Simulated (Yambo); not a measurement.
A run of Yambo 5.3.0:

optics4.in

```
optics
chi
Chimod= "HARTREE"
% BndsRnXd
 1 | 30 |
%
NGsBlkXd= 4 Ry
% LongDrXd
 1 | 1 | 1 |
%
% QpntsRXd
 1 | 1 |
%
% EnRngeXd
 0 | 30 | eV
%
% DmRngeXd
 0.3 | 0.3 | eV
%
ETStpsXd= 200
```

File scf.in:

```
&CONTROL
  calculation = 'scf'
  prefix = 'pwscf'
  outdir = './tmp'
  pseudo_dir = './pseudo'
/
&SYSTEM
  ibrav = 0
  nat = 2
  ntyp = 2
  ecutwfc = 62
  nbnd = 16
  occupations = 'smearing'
  smearing = 'fd'
  degauss = 0.00367493
  force_symmorphic = .true.
/
&ELECTRONS
  conv_thr = 4d-10
  electron_maxstep = 120
  mixing_beta = 0.5
/
ATOMIC_SPECIES
Tl   204.3800 Tl.upf
Cl    35.4500 Cl.upf
CELL_PARAMETERS bohr
   7.2452099618    0.0000000000    0.0000000000
   0.0000000000    7.2452099618    0.0000000000
   0.0000000000    0.0000000000    7.2452099618
ATOMIC_POSITIONS bohr
Tl     0.0000000000    0.0000000000    0.0000000000
Cl     3.6226049809    3.6226049809    3.6226049809
K_POINTS automatic
12 12 12 0 0 0
```

Contents of nscf.in:

```
&CONTROL
  calculation = 'nscf'
  prefix = 'pwscf'
  outdir = './tmp'
  pseudo_dir = './pseudo'
/
&SYSTEM
  ibrav = 0
  nat = 2
  ntyp = 2
  ecutwfc = 62
  nbnd = 30
  occupations = 'fixed'
  force_symmorphic = .true.
/
&ELECTRONS
  conv_thr = 1d-08
  diago_full_acc = .true.
  diago_thr_init = 1d-06
/
ATOMIC_SPECIES
Tl   204.3800 Tl.upf
Cl    35.4500 Cl.upf
CELL_PARAMETERS bohr
   7.2452099618    0.0000000000    0.0000000000
   0.0000000000    7.2452099618    0.0000000000
   0.0000000000    0.0000000000    7.2452099618
ATOMIC_POSITIONS bohr
Tl     0.0000000000    0.0000000000    0.0000000000
Cl     3.6226049809    3.6226049809    3.6226049809
K_POINTS automatic
12 12 12 0 0 0
```

Potentials or basis: PseudoDojo 0.4.1 SR PBEsol standard.

Launch:

```sh
$ OMP_NUM_THREADS=1 pw.x -in scf.in > scf.out
$ OMP_NUM_THREADS=1 pw.x -in nscf.in > nscf.out
$ cd tmp/pwscf.save; p2y; mv SAVE ../..; cd ../..
$ OMP_NUM_THREADS=1 yambo
$ OMP_NUM_THREADS=1 yambo -F optics4.in -J optics4 -C optics4_out
```

Hardware: 1 thread of Arm Neoverse V1, with other jobs on the host.

Question: Estimate the wall time of this run.

Answer: It took 2.4 min on 1 thread of Arm Neoverse V1 (shared host).
